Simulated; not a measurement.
**LaMnO₃: input and output**

The input, for the program (plane waves, PAW):

```yaml
crystal:
  lattice:
    - [3.872876, 0.0, 0.0]
    - [0.0, 3.872876, 0.0]
    - [0.0, 0.0, 3.872876]
  atoms:
    - { symbol: La, position: [0.0, 0.0, 0.0] }
    - { symbol: O, position: [0.5, 0.5, 0.0] }
    - { symbol: O, position: [0.0, 0.5, 0.5] }
    - { symbol: O, position: [0.5, 0.0, 0.5] }
    - { symbol: Mn, position: [0.5, 0.5, 0.5] }
  symmetry: { tolerance: 0.0003 }
kpoints:
  mp_grid: { grid: [9, 9, 9], shift: [0, 0, 0] }
  band_path:
    path:
      - [0.0, 0.0, 0.0]
      - [0.0, 0.5, 0.0]
      - [0.5, 0.5, 0.0]
      - [0.0, 0.0, 0.0]
      - [0.5, 0.5, 0.5]
      - [0.0, 0.5, 0.0]
      - [0.5, 0.5, 0.5]
      - [0.5, 0.5, 0.0]
    npoints: 8
magnetization:
  spin_polarized: false
scf:
  occupations: { method: fermi_dirac }
  lower_state_search: "off"
  max_iter: 200
hamiltonian:
  pseudopotentials: { kind: paw }
  xc: pbe
basis:
  ecutwfc: 420
  fft_grid_basis: typed
output:
  forces: true
  stress: true
  eigenvalues: true
  bader: true
  populations: true
  elf: true
  write_potential: true
  volumetric_format: npy
  dos:
    e_range: [-12, 8]
    de: 0.05
    projected: { site_lists: { La: [La], Mn: [Mn], O: [O] } }
checkpoint:
  read: saved_state
```

The run starts from an earlier solution of this cell. 

Parts of the output:

```
La: projections on atomic orbitals take those of the free atom [Kr 4d10] 4f0 5s2 5p6 5d1 6s2, of charge +0.00 (hamiltonian.pseudopotentials.projection_atoms); the dataset's partial waves leave at most 1.9e-5 of an orbital's norm unspanned inside its sphere
Pseudopotentials: kind: paw
Pseudopotential: La, paw, valence charge 11, recommended cutoff 420 eV (normal), La.paw
Pseudopotential: O, paw, valence charge 6, recommended cutoff 420 eV (normal), O.paw
Pseudopotential: Mn, paw, valence charge 15, recommended cutoff 420 eV (normal), Mn.paw
Functional definition: PBE
  exchange = pbe_x(kappa = kappa, mu = beta*pi^2/3)
  correlation = pbe_c(beta = beta)
Crystal: 5 atoms, lattice volume = 58.090 Å³
Basis set: ecut = 420 eV, 1141 PW (Γ), exchange–correlation on 54×54×54 points (8 copies of the dense FFT grid, shifted against one another)
Bands: 27, of which v1, the nominal top of the filled ones, is band 22 counted from 1 (21 counted from 0)
Symmetry: 48 space group operations
Space group: Pm-3m (ITA 221), of the structure as read, at distance tolerance 1.2e-3 Å
k-points: 35 of 729
Initial density: read from a saved state, or passed on in memory by an earlier SCF of this step, an earlier step, the calling program or the single point that the run made first
Functional: x = pbe(κ = 0.804, μ = 0.2195), c = pbe(β = 0.0667)
Free energy (F): -11855.7649 eV
Harris-Foulkes:  -11855.7649 eV  (|F-HF|=4.59e-9)
Internal energy: -11855.5628 eV  (E = F + TS)
E sigma→0 (E₀):  -11855.6639 eV
Entropy (-TS):   -0.2020 eV (-40.405 meV/atom)
Fermi energy:    14.4317 eV
--- Stress (GPa, compression-positive) ---
       -6.4190       0.0000       0.0000
        0.0000      -6.4190       0.0000
        0.0000       0.0000      -6.4190
  P = ⅓ Tr σ = -6.4190 GPa (-64.190 kbar)
--- Löwdin populations: 5 sites ---
  site symbol       q [e]
     0     La     10.0528
     1      O      6.6283
     2      O      6.6283
     3      O      6.6283
     4     Mn     13.9326
  spilling = 0.0029 (of n_electrons = 44.0000)
```

Total energies depend on the potentials used, so only differences within one code and one set of settings carry meaning.

Origin: a database entry at a rescaled volume. Caveats: no spin polarisation, so a magnetic state may lie lower; f levels without a U or exact exchange are poorly placed.

Run time: the run behind this (5 atoms in its input) needed 30 s of wall time on one thread (processor not recorded). The program was a development build.
